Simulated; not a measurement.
Cs: all-electron results

```yaml
crystal:
  lattice:
    - [3.01901, -4.33813, 0.00000]
    - [3.01901, 4.33813, 0.00000]
    - [-2.57494, 0.00000, 4.41389]
  atoms:
    - { symbol: Cs, position: [0.00000, 0.00000, 0.50000] }
```

The cell is the one relaxed in the Materials Project (mp-1096915), not relaxed further here; entries there can be hypothetical.

No spin–orbit coupling, which matters for the heavy atoms here.

Level of theory: DFT, r2SCAN, all-electron LAPW, scalar-relativistic.

Settings: a Γ-centred 9×9×9 k mesh, Fermi–Dirac smearing of 0.08 eV, basis error target 1 meV/atom, no spin polarisation.

```yaml
Pressure_at_this_cell: 0.14 GPa
Band_gap: "none: with an odd electron count and no spin polarisation the bands can't all be full, a metal in this set-up (spin order or a larger cell could open a gap)"
Density_of_states_at_the_Fermi_level_0.2_eV_bin: 1.27 states/eV per cell
Volume_per_atom: 780.2 bohr³
```

Run time: the run behind this took 15 s on one thread (processor not recorded). The program was a development build.
